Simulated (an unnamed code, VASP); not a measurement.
**Cross-check of PbO between VASP and the unnamed code**

Wanted: the spread between two codes on one cell, functional and k mesh. The cell is taken from a series of runs on this material, whose earlier steps may have relaxed, scaled, displaced or heated it; both programs get it as it stands.

Calculated with the unnamed code; plane waves, with VASP 6.6.1 beside it; HSE06.

**1. The structure**

The structure is orthorhombic, space group Pca2_1 (No. 29). Conventional cell: a = 5.791 Å, b = 6.755 Å, c = 5.452 Å, α = 90.00°, β = 90.00°, γ = 90.00°. Pb has 3 O at 2.25 to 2.26 Å nearest. Nearest to O lie 3 Pb at 2.25 to 2.26 Å. Farther neighbours and most contacts between anions are not listed.

**2. VASP: single point, HSE06**

A single point takes one fixed geometry, so differences don't come from the geometry; what else differs is listed under the comparison.

Lines of VASP's logs that name or quote its potential files are left out.

The run reads the wave functions of an earlier VASP run, which isn't shown here.

Contents of INCAR:

```
SYSTEM = PbO
PREC = Accurate
ENCUT = 520
EDIFF = 1E-06
NELM = 100
ISMEAR = 0
SIGMA = 0.01
LREAL = .FALSE.
ALGO = Normal
LHFCALC = .TRUE.
AEXX = 0.25
GGA = PE
HFSCREEN = 0.208
LASPH = .TRUE.
NBANDS = 49
PRECFOCK = Fast
LORBIT = 11
LWAVE = .FALSE.
LCHARG = .FALSE.
NCORE = 8
ISIF = 2
```

Contents of POSCAR:

```
PbO
1.0
    0.0000000000      0.0000000000      5.4517000000
    5.7907900000      0.0000000000      0.0000000000
    0.0000000000      6.7551200000      0.0000000000
Pb O
4 4
Direct
    0.7524840000      0.4740810000      0.3048439140
    0.7524840000      0.9740810000      0.6951560860
    0.2524840000      0.5259190000      0.6951560860
    0.2524840000      0.0259190000      0.3048439140
    0.8670500000      0.1156670000      0.3981582373
    0.8670500000      0.6156670000      0.6018417627
    0.3670500000      0.3843330000      0.3981582373
    0.3670500000      0.8843330000      0.6018417627
```

Contents of KPOINTS:

```
Automatic mesh
0
Gamma
2 2 2
0 0 0
```

PAW data sets: Pb_d and O (PBE family, release 64).

Started as:

```bash
mpirun -np 8 vasp_std
```

Numbers of over 12 decimals in the logs are rounded to 6 here.

The log of the run:

```text
[banner, memory and clock lines left out]
running    8 mpi-ranks, on    1 nodes
 distrk:  each k-point on    8 cores,    1 groups
 distr:  one band on    8 cores,    1 groups

 POSCAR found type information on POSCAR PbO
 POSCAR found :  2 types and       8 ions
|                                                                             |
|           W    W    AA    RRRRR   N    N  II  N    N   GGGG   !!!           |
|           W    W   A  A   R    R  NN   N  II  NN   N  G    G  !!!           |
|           W    W  A    A  R    R  N N  N  II  N N  N  G       !!!           |
|           W WW W  AAAAAA  RRRRR   N  N N  II  N  N N  G  GGG   !            |
|           WW  WW  A    A  R   R   N   NN  II  N   NN  G    G                |
|           W    W  A    A  R    R  N    N  II  N    N   GGGG   !!!           |
|                                                                             |
|     For optimal performance we recommend to set                             |
|       NCORE = 2 up to number-of-cores-per-socket                            |
|     NCORE specifies how many cores store one orbital (NPAR=cpu/NCORE).      |
|     This setting can greatly improve the performance of VASP for DFT.       |
|     The default, NCORE=1 might be grossly inefficient on modern             |
|     multi-core architectures or massively parallel machines. Do your        |
|     Unfortunately you need to use the default for GW and RPA                |
|     calculations (for HF NCORE is supported but not extensively tested      |
|     yet).                                                                   |
|                                                                             |

 LDA part: xc-table for (Slater+PW92), standard interpolation
 found WAVECAR, reading the header
 POSCAR, INCAR and KPOINTS ok, starting setup
 FFT: planning ... GRIDC
 FFT: planning ... GRID_SOFT
 FFT: planning ... GRID
 reading WAVECAR
 the WAVECAR file was read successfully
 initial charge from wavefunction
 entering main loop
       N       E                     dE             d eps       ncg     rms          rms(c)
DAV:   1    -0.528433216819E+02   -0.52843E+02   -0.17171E+00   857   0.116E+01    0.118E+00
DAV:   2    -0.528637045093E+02   -0.20383E-01   -0.30291E-01  1035   0.249E+00    0.726E-01
DAV:   3    -0.528599999005E+02    0.37046E-02   -0.52691E-02  1215   0.123E+00    0.492E-01
DAV:   4    -0.528592067240E+02    0.79318E-03   -0.44513E-03  1068   0.525E-01    0.308E-01
DAV:   5    -0.528583833380E+02    0.82339E-03   -0.18397E-03  1154   0.303E-01    0.142E-01
DAV:   6    -0.528582823541E+02    0.10098E-03   -0.33376E-04  1006   0.111E-01    0.782E-02
DAV:   7    -0.528582297029E+02    0.52651E-04   -0.65157E-05  1182   0.682E-02    0.484E-02
DAV:   8    -0.528582298179E+02   -0.11495E-06   -0.35870E-05   980   0.330E-02    0.309E-02
DAV:   9    -0.528582319705E+02   -0.21527E-05   -0.62018E-06   909   0.193E-02    0.178E-02
DAV:  10    -0.528582343059E+02   -0.23354E-05   -0.27857E-06   704   0.101E-02    0.995E-03
DAV:  11    -0.528582360266E+02   -0.17207E-05   -0.53326E-07   514   0.697E-03    0.608E-03
DAV:  12    -0.528582371569E+02   -0.11303E-05   -0.52501E-07   474   0.520E-03    0.374E-03
DAV:  13    -0.528582378730E+02   -0.71604E-06   -0.20950E-07   473   0.386E-03
   1 F= -.52858238E+02 E0= -.52858238E+02  d E =-.387033E-15
```

From OUTCAR (step 2):

```text
ion  position               nearest neighbor table
   1  0.752  0.474  0.305-   7 2.25   6 2.26   5 2.26   4 3.76   4 3.76   3 3.80   3 3.80   2 3.92
                             2 3.92
   2  0.752  0.974  0.695-   8 2.25   5 2.26   6 2.26   3 3.76   3 3.76   4 3.80   4 3.80   1 3.92
                             1 3.92
   3  0.252  0.526  0.695-   6 2.25   7 2.26   8 2.26   2 3.76   2 3.76   1 3.80   1 3.80   4 3.92
                             4 3.92
   4  0.252  0.026  0.305-   5 2.25   8 2.26   7 2.26   1 3.76   1 3.76   2 3.80   2 3.80   3 3.92
                             3 3.92
   5  0.867  0.116  0.398-   4 2.25   2 2.26   1 2.26
   6  0.867  0.616  0.602-   3 2.25   1 2.26   2 2.26
   7  0.367  0.384  0.398-   1 2.25   3 2.26   4 2.26
   8  0.367  0.884  0.602-   2 2.25   4 2.26   3 2.26

  LATTYP: Found a simple orthorhombic cell.
 ALAT       =     5.4517000000
 B/A-ratio  =     1.0621989471
 C/A-ratio  =     1.2390850560

 Subroutine GETGRP returns: Found  4 space group operations
 (whereof  1 operations were pure point group operations)

The static configuration has the point symmetry C_1 .
 The point group associated with its full space group is C_2v.

 Found      8 irreducible k-points:

   k-points           NKPTS =      8   k-points in BZ     NKDIM =      8   number of bands    NBANDS=     49

   dimension x,y,z NGX =    42 NGY =   48 NGZ =   50
   dimension x,y,z NGXF=    84 NGYF=   96 NGZF=  100

   ENCUT  =  520.0 eV  38.22 Ry    6.18 a.u.  10.14 10.77 12.56*2*pi/ulx,y,z

   NELECT =      80.0000    total number of electrons

 k-points in reciprocal lattice and weights: Automatic mesh
   0.00000000  0.00000000  0.00000000       0.125
   0.50000000  0.00000000  0.00000000       0.125
   0.00000000  0.50000000  0.00000000       0.125
   0.50000000  0.50000000  0.00000000       0.125
   0.00000000  0.00000000  0.50000000       0.125
   0.50000000  0.00000000  0.50000000       0.125
   0.00000000  0.50000000  0.50000000       0.125
   0.50000000  0.50000000  0.50000000       0.125

  exchange ACFDT corr.  =         0.00000000  see jH, gK, PRB 81, 115126

 average (electrostatic) potential at core
       1 -88.0250       2 -88.0250       3 -88.0250       4 -88.0250       5 -65.4352
       6 -65.4352       7 -65.4352       8 -65.4352

 E-fermi :   1.5373

 k-point     1 :       0.0000    0.0000    0.0000
  band No.  band energies     occupation
    ...
     36      -0.4675      2.00000
     37       0.2206      2.00000
     38       0.5769      2.00000
     39       1.0275      2.00000
     40       1.4841      2.00000
     41       5.3399      0.00000
     42       5.6654      0.00000
     43       6.0839      0.00000
     44       6.9743      0.00000
     45       7.4683      0.00000
    ...

 k-point     2 :       0.5000    0.0000    0.0000
  band No.  band energies     occupation
    ...
     36      -0.3427      2.00000
     37      -0.0084      2.00000
     38      -0.0084      2.00000
     39       1.0023      2.00000
     40       1.0023      2.00000
     41       6.2770      0.00000
     42       6.2770      0.00000
     43       6.5538      0.00000
     44       6.5538      0.00000
     45       7.0029      0.00000
    ...

 k-point     3 :       0.0000    0.5000    0.0000
  band No.  band energies     occupation
    ...
     36      -0.0469      2.00000
     37       0.2495      2.00000
     38       0.2495      2.00000
     39       0.9642      2.00000
     40       0.9642      2.00000
     41       6.3810      0.00000
     42       6.3810      0.00000
     43       6.7446      0.00000
     44       6.7446      0.00000
     45       7.1586      0.00000
    ...

  Total       -3.8404723     -3.6057050     -4.0036291      0.0000000      0.0000000      0.0000000
  in kB      -28.8530940    -27.0893099    -30.0788745      0.0000000      0.0000000      0.0000000
  external PRESSURE =     -28.6737594 kB  Pullay stress =       0.0000000 kB

  energy-cutoff  :      520.00
  volume of cell :      213.26
      direct lattice vectors                 reciprocal lattice vectors
     0.000000000  0.000000000  5.451700000     0.000000000  0.000000000  0.183429022
     5.790790000  0.000000000  0.000000000     0.172688010  0.000000000  0.000000000
     0.000000000  6.755120000  0.000000000     0.000000000  0.148035860  0.000000000

 POSITION                                       TOTAL-FORCE (eV/Angst)
 -----------------------------------------------------------------------------------
      2.74530      2.05926      4.10232        -0.233516      0.509978     -0.063259
      5.64070      4.69586      4.10232        -0.233516     -0.509978     -0.063259
      3.04549      4.69586      1.37647         0.233516     -0.509978     -0.063259
      0.15009      2.05926      1.37647         0.233516      0.509978     -0.063259
      0.66980      2.68961      4.72690         0.084521      0.171896      0.063259
      3.56520      4.06551      4.72690         0.084521     -0.171896      0.063259
      2.22559      2.68961      2.00105        -0.084521      0.171896      0.063259
      5.12099      4.06551      2.00105        -0.084521     -0.171896      0.063259
 -----------------------------------------------------------------------------------
    total drift:                                0.000022      0.000014      0.004042

  FREE ENERGIE OF THE ION-ELECTRON SYSTEM (eV)
  ---------------------------------------------------
  free  energy   TOTEN  =       -52.8582378730 eV

  energy  without entropy=      -52.8582378730  energy(sigma->0) =      -52.85823787

 total charge
# of ion       s       p       d       tot
------------------------------------------
    1        1.405   0.599   9.875  11.879
    2        1.405   0.599   9.875  11.879
    3        1.405   0.599   9.875  11.879
    4        1.405   0.599   9.875  11.879
    5        1.576   3.406   0.000   4.982
    6        1.576   3.406   0.000   4.982
    7        1.576   3.406   0.000   4.982
    8        1.576   3.406   0.000   4.982
--------------------------------------------------
tot         11.922  16.021  39.500  67.443

[... 3 further parts left out ...]
```

The run ends at a pressure of -2.87 GPa, with forces up to 0.56 eV/Å.

[end of part 1 of 2]

[Lines on the potential files, build, host, timing and source positions are cut from VASP's logs without a mark.]

[Logs are printed without paths, hosts, clocks, repeated set-up lines and the standing remarks that a program may print on its own settings, such as how far it seeks lower states.]

[Hosts, paths, dates, database ids (printed as entryN), source tags and the programs' standing remarks are cut or masked in the printed files.]

[VASP runs that did not converge can be left out without a line of their own.]
